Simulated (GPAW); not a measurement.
# In2Au (Fm-3m) in GPAW: a series of runs

One crystal, In2Au, is run at these levels: PBE; tasks: single point.

Everything below comes from runs of GPAW 26.7.0. Logs are shortened: lines on timing, memory, paths and dates and some standing lists are left out, and cuts for length are marked. The log counts tension as positive stress, the text compression.

### Step 1. The structure

Symmetry: Fm-3m, No. 225, cubic system. The conventional cell has a = 6.502 Å, b = 6.502 Å, c = 6.502 Å, α = 90.00°, β = 90.00°, γ = 90.00°. Around Au (site symmetry m-3m) lie 8 In at 2.82 Å. In (site symmetry -43m) has 4 Au at 2.82 Å as nearest neighbours.

### Step 2. Single point, PBE

run.py

```python
from ase import Atoms
from ase.dft.bandgap import bandgap
from ase.io import write
from ase.units import GPa
from gpaw import GPAW, PW

atoms = Atoms(['Au', 'In', 'In'],
              cell=[[0.0, 3.251, 3.251],
                    [3.251, 0.0, 3.251],
                    [3.251, 3.251, 0.0]],
              scaled_positions=[[0.0, 0.0, 0.0],
                                [0.75, 0.75, 0.75],
                                [0.25, 0.25, 0.25]],
              pbc=True)

calc = GPAW(mode=PW(600),
            xc='PBE',
            kpts={'size': (7, 7, 7), 'gamma': True},
            occupations={'name': 'methfessel-paxton', 'order': 0, 'width': 0.018000000000000002},
            nbands=32,
            convergence={'density': 1e-05, 'energy': 1e-05},
            maxiter=150,
            txt='gpaw.txt')
atoms.calc = calc
energy = atoms.get_potential_energy()
forces = atoms.get_forces()
stress = atoms.get_stress()
calc.write('gs.gpw')
write('result.traj', atoms)
print(f'Energy: {energy:.6f} eV')
print('Forces (eV/A):')
print(forces.round(4))
print('Stress (GPa):', (stress / GPa).round(3))
print('Fermi level:', round(calc.get_fermi_level(), 4), 'eV')
print(f'Gap: {bandgap(calc)[0]:.4f} eV, direct: {bandgap(calc, direct=True)[0]:.4f} eV')
```

Potentials or basis: GPAW PAW data sets (gpaw-data 1.2.1), pw.

The run is started by

```bash
> OMP_NUM_THREADS=1 python run.py
```

gpaw.txt:

```text
__  _  _
 | _ |_)|_||  |
 |__||  | ||/\| - 26.7.0

Input parameters:
  mode=PW(ecut=600.0),
  convergence={'density': 1e-05, 'energy': 1e-05},
  kpts=MonkhorstPack(size=(7, 7, 7), gamma=True),
  maxiter=150,
  nbands=32,
  occupations=Occupations(name='methfessel-paxton', order=0, width=0.018000000000000002),
  xc=XC(name='PBE')

Diagonalizing LCAO Hamiltonian
Converting LCAO to pw mode

                      In

            In

       Au

Atoms  # Å, Bohr magnetons
|   | symbol |        x |        y |        z |    initial magnetic moments |
|---|--------|----------|----------|----------|-----------------------------|
| 0 |     Au | 0.000000 | 0.000000 | 0.000000 | ( 0.0000,  0.0000,  0.0000) |
| 1 |     In | 4.876500 | 4.876500 | 4.876500 | ( 0.0000,  0.0000,  0.0000) |
| 2 |     In | 1.625500 | 1.625500 | 1.625500 | ( 0.0000,  0.0000,  0.0000) |

Unit cell  # Å
| periodic |        x |        y |        z |  lengths |    angles |
|----------|----------|----------|----------|----------|-----------|
|      yes | 0.000000 | 3.251000 | 3.251000 | 4.597608 | 60.000000 |
|      yes | 3.251000 | 0.000000 | 3.251000 | 4.597608 | 60.000000 |
|      yes | 3.251000 | 3.251000 | 0.000000 | 4.597608 | 60.000000 |

Number of symmetries: 48
Symmetry operations  # r_c * U_cc + t_c -> r_c
|    | kind |            matrix            |
|----|------|------------------------------|
|  0 |  σ   |  1, 0, 0,  1, 0,-1,  1,-1, 0 |
|  1 |  C2  |  1, 0, 0,  1,-1, 0,  1, 0,-1 |
|  2 |  E   |  1, 0, 0,  0, 1, 0,  0, 0, 1 |
|  3 |  σ   |  1, 0, 0,  0, 0, 1,  0, 1, 0 |
|  4 |  C4  |  1, 0,-1,  1, 0, 0,  1,-1, 0 |
|  5 |  S6  |  1, 0,-1,  1,-1, 0,  1, 0, 0 |
|  6 |  σ   |  1, 0,-1,  0, 1,-1,  0, 0,-1 |
|  7 |  C3  |  1, 0,-1,  0, 0,-1,  0, 1,-1 |
|  8 |  S6  |  1,-1, 0,  1, 0, 0,  1, 0,-1 |
|  9 |  C4  |  1,-1, 0,  1, 0,-1,  1, 0, 0 |
| 10 |  C3  |  1,-1, 0,  0,-1, 1,  0,-1, 0 |
| 11 |  σ   |  1,-1, 0,  0,-1, 0,  0,-1, 1 |
| 12 |  σ   |  0, 1, 0,  1, 0, 0,  0, 0, 1 |
| 13 |  C4  |  0, 1, 0,  0, 1,-1, -1, 1, 0 |
| 14 |  C3  |  0, 1, 0,  0, 0, 1,  1, 0, 0 |
| 15 |  S6  |  0, 1, 0, -1, 1, 0,  0, 1,-1 |
| 16 |  C2  |  0, 1,-1,  1, 0,-1,  0, 0,-1 |
| 17 |  σ   |  0, 1,-1,  0, 1, 0, -1, 1, 0 |
| 18 |  S4  |  0, 1,-1,  0, 0,-1,  1, 0,-1 |
| 19 |  C4  |  0, 1,-1, -1, 1, 0,  0, 1, 0 |
| 20 |  C3  |  0, 0, 1,  1, 0, 0,  0, 1, 0 |
| 21 |  σ   |  0, 0, 1,  0, 1, 0,  1, 0, 0 |
| 22 |  S6  |  0, 0, 1,  0,-1, 1, -1, 0, 1 |
| 23 |  C4  |  0, 0, 1, -1, 0, 1,  0,-1, 1 |
| 24 |  S4  |  0, 0,-1,  1, 0,-1,  0, 1,-1 |
| 25 |  C3  |  0, 0,-1,  0, 1,-1,  1, 0,-1 |
| 26 |  C2  |  0, 0,-1,  0,-1, 0, -1, 0, 0 |
| 27 |  S6  |  0, 0,-1, -1, 0, 0,  0,-1, 0 |
| 28 |  S4  |  0,-1, 1,  1,-1, 0,  0,-1, 0 |
| 29 |  C4  |  0,-1, 1,  0, 0, 1, -1, 0, 1 |
| 30 |  C2  |  0,-1, 1,  0,-1, 0,  1,-1, 0 |
| 31 |  σ   |  0,-1, 1, -1, 0, 1,  0, 0, 1 |
| 32 |  C3  |  0,-1, 0,  1,-1, 0,  0,-1, 1 |
| 33 |  S6  |  0,-1, 0,  0, 0,-1, -1, 0, 0 |
| 34 |  S4  |  0,-1, 0,  0,-1, 1,  1,-1, 0 |
| 35 |  C2  |  0,-1, 0, -1, 0, 0,  0, 0,-1 |
| 36 |  C2  | -1, 1, 0,  0, 1, 0,  0, 1,-1 |
| 37 |  S6  | -1, 1, 0,  0, 1,-1,  0, 1, 0 |
| 38 |  S4  | -1, 1, 0, -1, 0, 1, -1, 0, 0 |
| 39 |  C3  | -1, 1, 0, -1, 0, 0, -1, 0, 1 |
| 40 |  S6  | -1, 0, 1,  0, 0, 1,  0,-1, 1 |
| 41 |  C2  | -1, 0, 1,  0,-1, 1,  0, 0, 1 |
| 42 |  C3  | -1, 0, 1, -1, 1, 0, -1, 0, 0 |
| 43 |  S4  | -1, 0, 1, -1, 0, 0, -1, 1, 0 |
| 44 |  C2  | -1, 0, 0,  0, 0,-1,  0,-1, 0 |
| 45 |  i   | -1, 0, 0,  0,-1, 0,  0, 0,-1 |
| 46 |  σ   | -1, 0, 0, -1, 1, 0, -1, 0, 1 |
| 47 |  C2  | -1, 0, 0, -1, 0, 1, -1, 1, 0 |

BZ-sampling:
  Number of BZ points: 343
  Number of IBZ points: 20

  Monkhorst-Pack size: [7, 7, 7]
  Monkhorst-Pack shift: [0, 0, 0]

K-points  # in reciprocal-cell coordinates
|     |                                coordinates |     weight |
|-----|--------------------------------------------|------------|
|   0 | (  0.00000000,   0.00000000,   0.00000000) | 0.00291545 |
|   1 | (  0.14285714,   0.14285714,   0.00000000) | 0.01749271 |
|   2 | (  0.14285714,   0.14285714,   0.14285714) | 0.02332362 |
|   3 | (  0.28571429,   0.14285714,   0.14285714) | 0.03498542 |
|   4 | (  0.28571429,   0.28571429,   0.00000000) | 0.01749271 |
|   5 | (  0.28571429,   0.28571429,   0.14285714) | 0.06997085 |
|   6 | (  0.28571429,   0.28571429,   0.28571429) | 0.02332362 |
|   7 | (  0.42857143,  -0.28571429,  -0.28571429) | 0.03498542 |
|   8 | (  0.42857143,   0.28571429,  -0.42857143) | 0.13994169 |
|   9 | (  0.42857143,   0.28571429,  -0.28571429) | 0.06997085 |
| ... |                                            |            |
|  19 | (  0.42857143,   0.42857143,   0.42857143) | 0.02332362 |

Plane wave coefficients: 2304
Cutoff: 600.0 eV

Spin-components: 1 (collinear spins)
Bands:           32
Projectors:      18
Spin-degeneracy: 2
Datatype:        complex128

Parallelization:
  kpt:    1
  domain: 1
  band:   1

Density:
  Valence electrons: 37.0
  Components: 1
  Grid points: [27 27 27]
  Charge: 0.0  # |e|

Potential:
  Grid points: [27 27 27]

species:
  Au:
    name:    Gold
    Z:       79.0
    valence: 11
    core:    68
    charge:  0.0  # [|e|]
    compensation charges:
      type: gauss
      rc: 0.42  # [Å]
      lmax: 2
    cutoffs:
      filter: 2.33  # [Å]
      core: 2.81  # [Å]
    projectors
    | kind |    occ | energy [eV] | rcut [Å] |
    |------|--------|-------------|----------|
    |   6s |  1.000 |      -5.728 |    1.323 |
    |   6p |  0.000 |      -0.775 |    1.323 |
    |   5d | 10.000 |      -6.891 |    1.323 |
    |    s |        |      21.484 |    1.323 |
    |    p |        |      26.436 |    1.323 |
    |    d |        |      20.321 |    1.323 |

    Using partial waves for Au as LCAO basis

  In:
    name:    Indium
    Z:       49.0
    valence: 13
    core:    36
    charge:  0.0  # [|e|]
    compensation charges:
      type: gauss
      rc: 0.36  # [Å]
      lmax: 2
    cutoffs:
      filter: 2.09  # [Å]
      core: 2.48  # [Å]
    projectors
    | kind |    occ | energy [eV] | rcut [Å] |
    |------|--------|-------------|----------|
    |   5s |  2.000 |      -8.203 |    1.185 |
    |   5p |  1.000 |      -2.521 |    1.244 |
    |   4d | 10.000 |     -18.629 |    1.148 |
    |    s |        |      19.008 |    1.185 |
    |    p |        |      24.691 |    1.244 |
    |    d |        |       8.583 |    1.148 |

    Using partial waves for In as LCAO basis

Reference energy: -836549.110430  # eV

eigensolver:
  PPCG
  Converge bands: occupied
  niter=2

density mixing:
  MSR1-Mixer
  Pratt-step length: 0.05
  Maximum mixing coefficient: 0.75
  Old densities: 10
  SVD Regularization: 0.005
  Good broyden scale: 1.0
  Trust region scale: 1.0
  Backstep threshold: 4.0
  History deletion threshold: 6.0
  Fourier metric: weight=20.0, sigma=0.015

occupation numbers:
  Methfessel-Paxton:
    width: 0.0180  # eV
    order: 0

poisson solver:
  ecut: 4800.0  # eV

xc functional:
  name: PBE with 2 nearest neighbor stencil

convergence criteria:
- Maximum integral of absolute [dens]ity change: 1e-05 electrons / valence electron
- Maximum [total energy] change in last 3 cyles: 1e-05 eV / valence electron
- Maximum integral of absolute [eigenst]ate change: 4e-08 eV^2 / valence electron
maximum number of iterations: 150

SCF iterations
|iter     | |      energy | eigst |  dens |
|---------|-|-------------|-------|-------|
|iter:   1| |  -10.222494 | -0.06 |       |
|iter:   2| |   -9.985552 | -2.10 | -1.19 |
|iter:   3| |   -9.416485 | -1.89 | -1.24 |
|iter:   4| |   -9.397945 | -3.15 | -1.71 |
|iter:   5| |   -9.393494 | -3.63 | -2.02 |
|iter:   6| |   -9.393557 | -5.12 | -2.80 |
|iter:   7| |   -9.393575c| -5.66 | -3.29 |
|iter:   8| |   -9.393575c| -7.73c| -4.56 |
|iter:   9| |   -9.393575c| -7.51c| -4.73 |
|iter:  10| |   -9.393575c| -8.31c| -5.50c|

Converged in 10 steps
Energy contributions relative to reference atoms: (reference = -836549.110430)

Energy contributions:
  Kinetic:          15.643283
  Coulomb:         -14.527582
  Zero:              0.488067
  External:          0.000000
  Xc:              -10.997160
  Entropy:          -0.000368
  Spinorbit:         0.000000
  ----------------------------
  Free energy:      -9.393759
  Extrapolated:     -9.393575

dipole moment: (-22.671123, -22.671123, -22.671123)  # |e|*Ang

Fermi level: 7.912
Eigenvalues  # (at kpt = [0.000, 0.000, 0.000])
| band index |      eig [eV] | occ [0-2] |
|------------|---------------|-----------|
|          0 |        -6.995 |     2.000 |
|        ... |               |           |
|          8 |        -6.353 |     2.000 |
|          9 |        -6.353 |     2.000 |
|         10 |        -2.149 |     2.000 |
|         11 |         2.183 |     2.000 |
|         12 |         2.183 |     2.000 |
|         13 |         2.183 |     2.000 |
[... 8 lines left out ...]
|         22 |        11.614 |     0.000 |
|         23 |        12.110 |     0.000 |
|        ... |               |           |
|         31 |        25.442 |     0.000 |

No gap
No difference between direct/indirect transitions

Forces  # eV/Ang
|        x |        y |       z |
|----------|----------|---------|
|  0.00000 | -0.00000 | 0.00000 |  # Au   0
|  0.00000 | -0.00000 | 0.00000 |  # In   1
| -0.00000 |  0.00000 | 0.00000 |  # In   2

Stress tensor  # eV/Ang^3
|         x |         y |         z |
|-----------|-----------|-----------|
| -0.032321 | -0.000000 | -0.000000 |
| -0.000000 | -0.032321 | -0.000000 |
| -0.000000 | -0.000000 | -0.032321 |

# Writing to gs.gpw (mode='')
```

Run time: 33 s. Hardware: 1 thread of Arm Neoverse V1, shared host; peak memory 0.21 GiB.

Results:

| Item | Value |
| --- | --- |
| Free energy | -9.3938 eV |
| Pressure | 5.2 GPa |
| Band gap on the k mesh | none (metal or under the smearing width) |

Levels at points of the mesh, in eV from the Fermi level:
| k point | band 16 | band 17 | band 18 | band 19 | band 20 | band 21 |
| --- | --- | --- | --- | --- | --- | --- |
| (0.00, 0.00, 0.00) | -4.88 | 0.33 | 3.02 | 3.02 | 3.02 | 3.70 |

Caveat: with these Cu and Au data sets, volumes or pressures lay over 1.5 % or 2 GPa off other programs in two to four cells of ten.

### Step 3. Single point, PBE

run.py

```python
from ase.dft.bandgap import bandgap
from ase.io import read, write
from ase.units import Bohr, GPa
from gpaw import GPAW, PW
from gpaw.elf import elf_from_dft_calculation

atoms = read('In2Au.xyz')

calc = GPAW(mode=PW(600),
            xc='PBE',
            kpts={'size': (7, 7, 7), 'gamma': True},
            occupations={'name': 'methfessel-paxton', 'order': 0, 'width': 0.019000000000000003},
            nbands=32,
            convergence={'density': 1e-05, 'energy': 1e-05},
            maxiter=150,
            txt='gpaw.txt')
atoms.calc = calc
energy = atoms.get_potential_energy()
forces = atoms.get_forces()
stress = atoms.get_stress()
calc.write('gs.gpw')
write('result.traj', atoms)
print(f'Energy: {energy:.6f} eV')
print('Forces (eV/A):')
print(forces.round(4))
print('Stress (GPa):', (stress / GPa).round(3))
print('Fermi level:', round(calc.get_fermi_level(), 4), 'eV')
print(f'Gap: {bandgap(calc)[0]:.4f} eV, direct: {bandgap(calc, direct=True)[0]:.4f} eV')

# fields on the real-space grid
write('density.cube', atoms, data=calc.get_pseudo_density() * Bohr**3)
write('potential.cube', atoms, data=calc.get_electrostatic_potential())
write('elf.cube', atoms, data=elf_from_dft_calculation(calc).data)
```

In2Au.xyz

```xyz
3
Lattice="0.0000000000 3.2510000000 3.2510000000 3.2510000000 0.0000000000 3.2510000000 3.2510000000 3.2510000000 0.0000000000" Properties=species:S:1:pos:R:3 pbc="T T T"
Au     0.0000000000      0.0000000000      0.0000000000
In     4.8765000000      4.8765000000      4.8765000000
In     1.6255000000      1.6255000000      1.6255000000
```

Potentials or basis: GPAW PAW data sets (gpaw-data 1.2.1), pw.

The run is started by

```bash
> OMP_NUM_THREADS=1 python run.py
```

gpaw.txt:

```text
__  _  _
 | _ |_)|_||  |
 |__||  | ||/\| - 26.7.0

Input parameters:
  mode=PW(ecut=600.0),
  convergence={'density': 1e-05, 'energy': 1e-05},
  kpts=MonkhorstPack(size=(7, 7, 7), gamma=True),
  maxiter=150,
  nbands=32,
  occupations=Occupations(name='methfessel-paxton', order=0, width=0.019000000000000003),
  xc=XC(name='PBE')

Diagonalizing LCAO Hamiltonian
Converting LCAO to pw mode

                      In

            In

       Au

Atoms  # Å, Bohr magnetons
|   | symbol |        x |        y |        z |    initial magnetic moments |
|---|--------|----------|----------|----------|-----------------------------|
| 0 |     Au | 0.000000 | 0.000000 | 0.000000 | ( 0.0000,  0.0000,  0.0000) |
| 1 |     In | 4.876500 | 4.876500 | 4.876500 | ( 0.0000,  0.0000,  0.0000) |
| 2 |     In | 1.625500 | 1.625500 | 1.625500 | ( 0.0000,  0.0000,  0.0000) |

Unit cell  # Å
| periodic |        x |        y |        z |  lengths |    angles |
|----------|----------|----------|----------|----------|-----------|
[... 208 lines left out ...]
  Kinetic:          15.644830
  Coulomb:         -14.529017
  Zero:              0.488070
  External:          0.000000
  Xc:              -10.997265
  Entropy:          -0.000398
  Spinorbit:         0.000000
  ----------------------------
  Free energy:      -9.393780
  Extrapolated:     -9.393581

dipole moment: (-22.671141, -22.671141, -22.671141)  # |e|*Ang

Fermi level: 7.912
Eigenvalues  # (at kpt = [0.000, 0.000, 0.000])
| band index |      eig [eV] | occ [0-2] |
|------------|---------------|-----------|
|          0 |        -6.995 |     2.000 |
|        ... |               |           |
|          8 |        -6.353 |     2.000 |
|          9 |        -6.353 |     2.000 |
|         10 |        -2.149 |     2.000 |
|         11 |         2.183 |     2.000 |
|         12 |         2.183 |     2.000 |
|         13 |         2.183 |     2.000 |
[... 8 lines left out ...]
|         22 |        11.614 |     0.000 |
|         23 |        12.110 |     0.000 |
|        ... |               |           |
|         31 |        25.442 |     0.000 |

No gap
No difference between direct/indirect transitions

Forces  # eV/Ang
|        x |        y |        z |
|----------|----------|----------|
|  0.00000 |  0.00000 | -0.00000 |  # Au   0
|  0.00000 | -0.00000 | -0.00000 |  # In   1
| -0.00000 |  0.00000 |  0.00000 |  # In   2

Stress tensor  # eV/Ang^3
|         x |         y |         z |
|-----------|-----------|-----------|
| -0.032327 | -0.000000 | -0.000000 |
| -0.000000 | -0.032327 | -0.000000 |
| -0.000000 | -0.000000 | -0.032327 |

# Writing to gs.gpw (mode='')
```

Wall time 33 s (1 thread of Arm Neoverse V1, shared host); peak memory 0.21 GiB.

Results:

```
Free energy            : -9.3938 eV
Pressure               : 5.2 GPa
Band gap on the k mesh : none (metal or under the smearing width)
```

Levels at points of the mesh, in eV from the Fermi level:
| k point | band 14 | band 15 | band 16 | band 17 | band 18 | band 19 | band 20 | band 21 | band 22 | band 23 |
| --- | --- | --- | --- | --- | --- | --- | --- | --- | --- | --- |
| (0.00, 0.00, 0.00) | -5.73 | -4.88 | -4.88 | 0.33 | 3.02 | 3.02 | 3.02 | 3.70 | 3.70 | 3.70 |

Caveat: with these Cu and Au data sets, volumes or pressures lay over 1.5 % or 2 GPa off other programs in two to four cells of ten. The run has no spin-orbit coupling, so splittings on Au are missing.

### Step 4. Single point, PBE

run.py

```python
from ase.dft.bandgap import bandgap
from ase.io import read, write
from ase.units import GPa
from gpaw import GPAW, PW

atoms = read('In2Au.xyz')

calc = GPAW(mode=PW(600),
            xc='PBE',
            kpts={'size': (7, 7, 7), 'gamma': True},
            occupations={'name': 'methfessel-paxton', 'order': 0, 'width': 0.02},
            nbands=32,
            convergence={'density': 1e-05, 'energy': 1e-05},
            maxiter=150,
            txt='gpaw.txt')
atoms.calc = calc
energy = atoms.get_potential_energy()
forces = atoms.get_forces()
stress = atoms.get_stress()
calc.write('gs.gpw')
write('result.traj', atoms)
print(f'Energy: {energy:.6f} eV')
print('Forces (eV/A):')
print(forces.round(4))
print('Stress (GPa):', (stress / GPa).round(3))
print('Fermi level:', round(calc.get_fermi_level(), 4), 'eV')
print(f'Gap: {bandgap(calc)[0]:.4f} eV, direct: {bandgap(calc, direct=True)[0]:.4f} eV')
```

In2Au.xyz is that of step 3.

The run is started by

```bash
> OMP_NUM_THREADS=1 python run.py
```

Wall time 32 s (1 thread of Arm Neoverse V1, shared host); peak memory 0.21 GiB.

It converged, with:

```yaml
Free_energy: -9.3938 eV
Pressure: 5.2 GPa
Band_gap_on_the_k_mesh: none (metal or under the smearing width)
```

Levels at points of the mesh, in eV from the Fermi level:
```csv
k point,band 14,band 15,band 16,band 17,band 18,band 19,band 20,band 21,band 22,band 23
"(0.00, 0.00, 0.00)",-5.73,-4.88,-4.88,0.33,3.02,3.02,3.02,3.70,3.70,3.70
```

Caveat: with these Cu and Au data sets, volumes or pressures lay over 1.5 % or 2 GPa off other programs in two to four cells of ten.

### Step 5. Single point, PBE

run.py

```python
from ase import Atoms
from ase.dft.bandgap import bandgap
from ase.io import write
from ase.units import Bohr, GPa
from gpaw import GPAW, PW
from gpaw.elf import elf_from_dft_calculation

atoms = Atoms(['Au', 'In', 'In'],
              cell=[[0.0, 3.251, 3.251],
                    [3.251, 0.0, 3.251],
                    [3.251, 3.251, 0.0]],
              scaled_positions=[[0.0, 0.0, 0.0],
                                [0.75, 0.75, 0.75],
                                [0.25, 0.25, 0.25]],
              pbc=True)

calc = GPAW(mode=PW(600),
            xc='PBE',
            kpts={'size': (7, 7, 7), 'gamma': True},
            occupations={'name': 'methfessel-paxton', 'order': 0, 'width': 0.020999999999999998},
            nbands=32,
            convergence={'density': 1e-05, 'energy': 1e-05},
            maxiter=150,
            txt='gpaw.txt')
atoms.calc = calc
energy = atoms.get_potential_energy()
forces = atoms.get_forces()
stress = atoms.get_stress()
calc.write('gs.gpw')
write('result.traj', atoms)
print(f'Energy: {energy:.6f} eV')
print('Forces (eV/A):')
print(forces.round(4))
print('Stress (GPa):', (stress / GPa).round(3))
print('Fermi level:', round(calc.get_fermi_level(), 4), 'eV')
print(f'Gap: {bandgap(calc)[0]:.4f} eV, direct: {bandgap(calc, direct=True)[0]:.4f} eV')

# fields on the real-space grid
write('density.cube', atoms, data=calc.get_pseudo_density() * Bohr**3)
write('potential.cube', atoms, data=calc.get_electrostatic_potential())
write('elf.cube', atoms, data=elf_from_dft_calculation(calc).data)
```

The run is started by

```bash
> OMP_NUM_THREADS=1 python run.py
```

Run time: 33 s. Hardware: 1 thread of Arm Neoverse V1, shared host; peak memory 0.21 GiB.

It converged, with:

```yaml
Free_energy: -9.3938 eV
Pressure: 5.2 GPa
Band_gap_on_the_k_mesh: none (metal or under the smearing width)
```

Levels at points of the mesh, in eV from the Fermi level:
```
           k point  band 15  band 16  band 17  band 18  band 19  band 20  band 21  band 22
(0.00, 0.00, 0.00)    -4.88    -4.88     0.33     3.02     3.02     3.02     3.70     3.70
```

Caveat: with these Cu and Au data sets, volumes or pressures lay over 1.5 % or 2 GPa off other programs in two to four cells of ten.

### Step 6. The runs side by side

| smearing | gap on the mesh (eV) | pressure (GPa) |
| --- | --- | --- |
| gaussian 0.018 eV | none | 5.2 |
| gaussian 0.019 eV | none | 5.2 |
| gaussian 0.02 eV | none | 5.2 |
| gaussian 0.021 eV | none | 5.2 |

Alike in all rows: task single point; level PBE; potentials or basis GPAW PAW data sets (gpaw-data 1.2.1), pw; no spin polarisation; cell as given; k mesh 7 × 7 × 7; cutoff (eV) 600.

Every run on the cell as given and a fine mesh finds a metal.

Caveats: with these Cu and Au data sets, volumes or pressures lay over 1.5 % or 2 GPa off other programs in two to four cells of ten.

Total energies depend on the potentials used, so only differences within one code and one set of settings carry meaning.
